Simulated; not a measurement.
## MnS: checking an input

The cell (2 atoms) is MnS as a measured crystal structure (space group Fm-3m). The computed pressure is over 10 GPa in size, so the cell is far from the computed equilibrium volume. Source: COD entry 1011351, which need not be the ambient phase.

Method: DFT, PBE, PAW, plane waves, scalar-relativistic (development build ahead of 0.2.0).

```yaml
crystal:
  lattice:
    - [0.0, 2.62, 2.62]
    - [2.62, 0.0, 2.62]
    - [2.62, 2.62, 0.0]
  atoms:
    - { symbol: Mn, position: [0.0, 0.0, 0.0] }
    - { symbol: S, position: [0.5, 0.5, 0.5] }
hamiltonian:
  xc: pbe
  pseudopotentials: { kind: paw }
basis:
  ecutwfc: 420
kpoints:
  mp_grid: { grid: [7, 7, 7] }
scf:
  occupations: { method: fermi_dirac, width: 0.05 }
  lower_state_search: "off"
  algorithm: density_mixing
  max_iter: 80
  mixing: { algorithm: anderson, ndim: 8, beta: 3.0 }
output:
  forces: true
  stress: true
```

Spin is off, though the compound may be magnetic.

The run was started with:
```sh
dft run input.yaml --threads 2 --pin off --max-ram 5120MiB --backend cpu --events-out ev --progress --plain --runs-dir out
```

Machine: 2 threads of Arm Neoverse V1 (shared host).

Problem. Does the program run this input?

Solution. No, it refuses it: invalid value for `scf.mixing.beta`: must be finite and in (0, 1]; got 3

Problem. What has to change?

Solution. The setting at fault is “Anderson, β 3.0, history 8”: with the default settings (MSR1 mixing, preconditioner Kerker) the same cell converges in 6 iterations, with no gap on the k-mesh. Changes that cure it: β lowered to 0.75 (5 iterations).
